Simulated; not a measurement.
**Two inputs for CaSiO₃**

Cell: an entry of the Crystallography Open Database (COD), ions relaxed with PBE at fixed cell.

```cif
data_structure
_symmetry_space_group_name_H-M 'P 1'
_symmetry_Int_Tables_number 1
_cell_length_a 6.6501
_cell_length_b 6.6970
_cell_length_c 9.2986
_cell_angle_alpha 69.581
_cell_angle_beta 83.458
_cell_angle_gamma 76.226
_cell_volume 376.72
loop_
_atom_site_label
_atom_site_type_symbol
_atom_site_fract_x
_atom_site_fract_y
_atom_site_fract_z
_atom_site_occupancy
Ca1 Ca 0.73719 0.75647 0.00027 1
Ca2 Ca 0.26281 0.24353 0.99973 1
Ca3 Ca 0.57428 0.92054 0.33561 1
Ca4 Ca 0.42572 0.07946 0.66439 1
Ca5 Ca 0.91169 0.26788 0.35190 1
Ca6 Ca 0.08831 0.73212 0.64810 1
Si7 Si 0.45698 0.47626 0.30169 1
Si8 Si 0.54302 0.52374 0.69831 1
Si9 Si 0.22874 0.72564 0.01561 1
Si10 Si 0.77126 0.27436 0.98439 1
Si11 Si 0.10647 0.83659 0.29480 1
Si12 Si 0.89353 0.16341 0.70520 1
O13 O 0.54522 0.22762 0.40456 1
O14 O 0.45478 0.77238 0.59544 1
O15 O 0.64022 0.61143 0.26366 1
O16 O 0.35978 0.38857 0.73634 1
O17 O 0.36229 0.49183 0.13752 1
O18 O 0.63771 0.50817 0.86248 1
O19 O 0.11247 0.65650 0.90439 1
O20 O 0.88753 0.34350 0.09561 1
O21 O 0.37246 0.90068 0.93990 1
O22 O 0.62754 0.09932 0.06010 1
O23 O 0.04324 0.80813 0.13585 1
O24 O 0.95676 0.19187 0.86415 1
O25 O 0.91132 0.88106 0.40797 1
O26 O 0.08868 0.11894 0.59203 1
O27 O 0.23320 0.02799 0.25729 1
O28 O 0.76680 0.97201 0.74271 1
O29 O 0.25286 0.59370 0.38891 1
O30 O 0.74714 0.40630 0.61109 1
```

Sites (sets of like atoms) are named by element and the number of their first atom in this list.

Reference run. The numbers come from a DFT calculation (PBE, plane waves and PAW, scalar-relativistic, 420 eV cutoff, Γ-centred 4×4×3 k-points, Fermi–Dirac smearing 0.02 eV).

(1) The input is changed as follows: `hamiltonian.xc`: pbe → r2scan; `crystal.symmetry`: not typed → {detect: false}. What happens to V_zz (10²¹ V/m²) and η?

Answers

(1) 

```csv
site,atom,V_zz reference,η reference,V_zz changed,η changed
Ca1,1,3.42,0.67,3.54,0.67
Ca3,3,2.26,0.74,2.35,0.73
Ca5,5,-4.17,0.95,-4.28,0.92
Si9,9,-4.32,0.93,-4.39,0.92
Si11,11,3.11,0.42,3.14,0.42
O13,13,4.18,0.36,4.12,0.35
O15,15,4.53,0.27,4.62,0.26
O19,19,4.56,0.25,4.56,0.25
O23,23,7.12,0.83,7.08,0.83
O25,25,3.77,0.43,3.82,0.40
O27,27,4.31,0.19,4.40,0.20
O29,29,6.93,0.68,6.85,0.69
```

The largest change of V_zz is on Ca1, from 3.42 to 3.54. In per cent, |V_zz| changes by +3 to +4 on Ca, +1 on Si, -1 to +2 on O (all sites that start above 0.5). The table leaves out 3 of the 15 sites, with |V_zz| up to 7.22; their tensors move by 0.09 at most along any direction. The statements above cover all sites. The cutoff that the program takes moves with it, from 420 to 500 eV. At these positions, which the reference run relaxed to, the changed run has forces up to 0.5 eV/Å, so its atoms aren't at their own equilibrium.

Timing: of two timed runs behind this (inputs of 30 atoms), the shorter took 5.8 min of wall time and the longer 7.1 min, on one thread of Arm Neoverse V2. Launch command: `dft run input.yaml --threads 1 --pin off --max-ram 3072MiB --backend cpu --events-out ev --progress --plain --runs-dir out`. The hosts were shared, so the times are rough. The program was a development build.
